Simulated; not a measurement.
## InP: from supercell energies to defect levels (F interstitial)

Computed with an electronic-structure code, DFT PBE, scalar-relativistic, plane waves, PAW. Settings: 420 eV cutoff, 2×2×2 k-mesh, shifted by half a step, Gaussian smearing of 0.02 eV, collinear spin in charge 0 alone.

Host crystal, relaxed:

```xyz
2
Lattice="0.0000 2.9799 2.9799 2.9799 0.0000 2.9799 2.9799 2.9799 0.0000" Properties=species:S:1:pos:R:3 pbc="T T T"
In    0.0000    0.0000    0.0000
P     1.4899    1.4899    1.4899
```

The F interstitial was set at (0.750, 0.750, 0.750) of the host cell, in a supercell of 32 sites (847 Å³), relaxed at fixed cell in each charge q. The host's Kohn–Sham gap is 0.44 eV and its static dielectric constant 15.1 (mean). For each charge: the supercell's free energy over the neutral one with q electrons exchanged at the valence band top, F(q) − F(0) + qE_v; the image-charge term; and the term that aligns the potential far from the defect with the host's.

```tsv
q	F(q) − F(0) + qE_v (eV)	image charge (eV)	alignment (eV)
0	0.000	0.000	0.000
-1	-0.332	0.146	-0.139
```

**Question.** Add the terms and find the levels between neighbouring charges, ε(q/q′) = [A(q′) − A(q)]/(q − q′), with and without the two corrections.

**Answer.** A(q): 0.000 eV for 0, -0.325 eV for -1.
| level | corrected (eV over E_v) | uncorrected (eV) |
| --- | --- | --- |
| (0/-1) | -0.33 | -0.33 |

As a check, a point charge in a simple cubic cell of this volume has q²αe²/(2εL) = 0.143 q² eV (e² = 14.40 eV Å, α = 2.837, L = 9.46 Å); the shape of the real cell can change it somewhat. The term grows as q², so it pushes donor levels down and acceptor levels up.

**Question.** Which of these charges is lowest with the Fermi level at the valence band top, at mid-gap and at the conduction band bottom?

**Answer.** The line A(q) + qE_F that lies lowest gives the charge: -1 at E_F = 0.00 eV, -1 at E_F = 0.22 eV, -1 at E_F = 0.44 eV. (0/-1) falls outside this Kohn–Sham gap, so the change of charge isn't reached within it; the real gap is usually wider and may hold a localised level, while a level that comes from a carrier in the host's bands only marks the band edge and moves with it. In charge 0 the cell has partly filled levels, from a carrier spread over the host's bands, a defect level that the small cell broadens into a band, or a degenerate defect level that the symmetric start can't split, so the levels beside it are doubtful. In charge 0 the extra carrier may sit in the host's bands, sampled away from their edge; a term of -0.33 eV would put the level beside it at that edge (it also undoes corrections that don't apply to a spread carrier) and isn't included above. Charges beyond those computed could lie lower near the band edges.

**Question.** The neutral defect forms at -1.51 eV with atoms taken from and returned to the elements. What are the formation energies at those three Fermi levels, and what share of sites would hold the defect at 1200 K with E_F at mid-gap, if the host still stood at that temperature?

**Answer.** E_f = E_f(0) + A(q) + qE_F = -1.84, -2.06, -2.28 eV. With E_f this low the dilute formula fails: the defect would form in large numbers and pin the Fermi level, or these chemical potentials lie outside the host's range of stability. This is the F-rich limit; a poorer supply of F, or a competing compound of it, raises E_f. The small cell and the narrow Kohn–Sham gap leave errors of tenths of an eV or more.

Run times: 6 of the runs behind this took 3.8 s to 2.5 min of wall time each (median 21 s), on 1 to 4 threads of Arm Neoverse V1 or Arm Neoverse V2 (where recorded). Among them: PBE single point (32 atoms), 11 s on 4 threads; PBE relaxation (2 runs, 33 atoms), 39 s to 2.5 min each on 4 threads. Launch command of the longest: `dft run input.yaml --threads 4 --pin off --max-ram 6144MiB --backend cpu --events-out ev --progress --plain --runs-dir out`. Each time covers all that its run computed. Some machines were shared, so the times are rough. The program was a development build.
